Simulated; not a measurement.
Clean, relaxed (111) surface of Al, space group Fm-3m (No. 225) (top face towards +c; atoms held fixed, by place in the list: 1, 2, 3, 4):

```
CELL_PARAMETERS angstrom
5.71430 0.00000 0.00000
-2.85715 4.94873 0.00000
0.00000 0.00000 21.66571
ATOMIC_POSITIONS crystal
Al 0.33333 0.16667 0.39233
Al 0.33333 0.66667 0.39233
Al 0.83333 0.16667 0.39233
Al 0.83333 0.66667 0.39233
Al 0.66667 0.33333 0.49853
Al 0.66667 0.83333 0.49853
Al 0.16667 0.33333 0.49853
Al 0.16667 0.83333 0.49853
Al 0.00000 0.50000 0.60472
Al 0.00000 0.00000 0.60472
Al 0.50000 0.50000 0.60472
Al 0.50000 0.00000 0.60472
```

Method: DFT PBE, scalar-relativistic, plane waves, PAW. Settings: cutoff 420 eV, Γ-centred mesh 6×6×1 on the computed 12-atom cell, Gaussian smearing of 0.10 eV; no spin polarisation. A dipole correction removes the field between periodic images along c.

CH2 is put at the hollow (Al-Al-Al) at (0.17, 0.33) site, one adsorbate per 28.3 Å², and relaxed. E_ads counts from the clean slab and the free adsorbate (spin-polarised where it has unpaired electrons); negative means bound. Heights count from the highest slab atom after relaxation. Bonded neighbours lie within 1.25 times the sum of covalent radii (1.35 for H) and, on that scale, within 12 % of the closest. With the adsorbate the cell is lengthened along c to keep the vacuum.

(1) How strongly does it bind, and where does its anchoring atom end?

(2) How high does its anchoring atom sit over the highest slab atom, and what is the shortest contact with the surface?

(3) The clean face has a work function of 3.92 eV. How does the adsorbate change it?

(4) Does the adsorbate stay in one piece?

Each end is the local minimum or symmetric point that its start leads to. The slab is only 4.7 Å thick, so the energies aren't converged with thickness.

## Answers

(1) -3.88 eV; at (0.28, 0.22), 2 bonded neighbours (Al).

(2) 1.35 Å; C–Al 2.01 Å.

(3) By +0.05 eV.

(4) Yes.

Wall-clock times, where recorded: PBE cell relaxation, 2.4 s on 2 threads; PBE relaxation (4 runs, 3 to 15 atoms), 9.5 s to 2.7 min each on 1 to 4 threads. They ran on various Arm Neoverse and Intel Xeon processors (where recorded). Launch command of the longest: `dft run input.yaml --threads 4 --pin off --max-ram 10240MiB --backend cpu --events-out ev --progress --plain --runs-dir out`. Each time covers all that its run computed. Some hosts were shared with other jobs. The program was a development build.
